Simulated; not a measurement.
CuO:

```
Cu O
1.0
     2.34185   -1.71130    0.00000
    -1.49182   -1.71130   -5.05787
     2.34185    5.13390    0.00000
Cu O
4 4
Cartesian
  0.0059 -0.6953 -4.8382
  3.1860 2.4066 -0.2196
  1.5778 2.0647 -2.6395
  1.6140 -0.3534 -2.4183
  -0.0539 -1.8744 -3.5775
  1.3289 1.3158 -4.0093
  0.1793 -0.6038 -1.7610
  2.5875 -0.5489 -0.7679
```

```yaml
Program: an electronic-structure code
Task: relaxation of cell and atoms
Functional: LDA
Potentials_or_basis: built-in PAW
Cutoff: "420 eV (not typed: the program's choice for these potentials)"
k_mesh: 9 × 5 × 5
Occupations: fermi-dirac, width 0.05 eV
Spin: no spin polarisation
Hubbard_terms: Cu d U = 4.5 eV
```

At the start: volume 10.13 Å³/atom.

Problem. How do energy, volume and symmetry change on relaxing?

Solution. It ends after 29 steps and the volume is 10.85 Å³/atom (+7.1 %); space group P1 (No. 1, to 0.05 Å).

The path:
| step | energy change (eV) | largest force (eV/Å) | volume (Å³) |
| --- | --- | --- | --- |
| 1 | 0.0000 | 15.6680 | 81.08 |
| 2 | -3.0187 | 8.1431 | 83.54 |
| 3 | -5.7506 | 2.1904 | 83.41 |
| 4 | -6.9114 | 1.3351 | 83.01 |
| 5 | -7.7005 | 0.8556 | 85.67 |
| 6 | -7.9740 | 1.0932 | 86.14 |
| 7 | -8.1811 | 0.5750 | 86.27 |
| 8 | -8.3770 | 0.9007 | 85.10 |
| 9 | -8.5073 | 0.6239 | 84.91 |
| 10 | -8.5941 | 0.3653 | 84.00 |
| 11 | -8.6131 | 0.0632 | 84.04 |
| 12 | -8.6149 | 0.0172 | 84.09 |
| 13 | -8.6152 | 0.0202 | 84.11 |
| 14 | -8.6151 | 0.0030 | 84.14 |
| 15 | -8.7867 | 0.0328 | 84.14 |
| 16 | -8.8331 | 0.0906 | 85.58 |
| 17 | -8.8380 | 0.1216 | 86.20 |
| 18 | -8.8391 | 0.0158 | 86.59 |
| 19 | -8.8398 | 0.0145 | 86.52 |
| 20 | -8.8398 | 0.0034 | 86.53 |
| 21 | -8.8635 | 0.0076 | 86.53 |
| 22 | -8.8645 | 0.0234 | 86.73 |
| 23 | -8.8642 | 0.0094 | 86.81 |
| 24 | -8.8664 | 0.0098 | 86.81 |
| 25 | -8.8665 | 0.0121 | 86.82 |
| 26 | -8.8666 | 0.0155 | 86.81 |
| 27 | -8.8665 | 0.0030 | 86.82 |
| 28 | -8.8665 | 0.0010 | 86.82 |
| 29 | -8.8666 | 0.0011 | 86.82 |

Final structure:
```
Cu O
1.0
     2.34998   -1.62559    0.44168
    -2.44937   -1.62346   -5.00825
     2.93874    5.68246   -0.00746
Cu O
4 4
Cartesian
  -1.5803 -0.7452 -4.6042
  4.3659 3.1273 -0.0408
  1.1861 2.8387 -1.9963
  1.7487 -0.4028 -2.5551
  -0.7455 -1.6736 -3.0374
  1.2877 1.2537 -3.3848
  -0.2347 -0.6065 -2.1790
  2.3908 0.2595 -0.4911
```

Caveat: the electronic state changed during the relaxation; the plane-wave basis is chosen anew once the cell has moved, so the energies of steps on either side of that aren't comparable; the pressure holds a Pulay correction of +0.9 GPa for the finite cutoff; the run has no spin polarisation; U without spin polarisation on a metal has little footing; the PAW data sets come from PBE, with cores solved anew for the run's functional, which leaves a small shift of forces and pressure.

The LDA+U cell relaxation behind this (8 atoms in its input) needed 16 min (wall time) on 4 threads of Arm Neoverse V1, with a peak memory of 0.96 GiB. Command: `dft run input.yaml --threads 4 --pin off --max-ram 11264MiB --backend cpu --events-out ev --progress --plain --runs-dir out`. The host was shared, and the program was a development build.
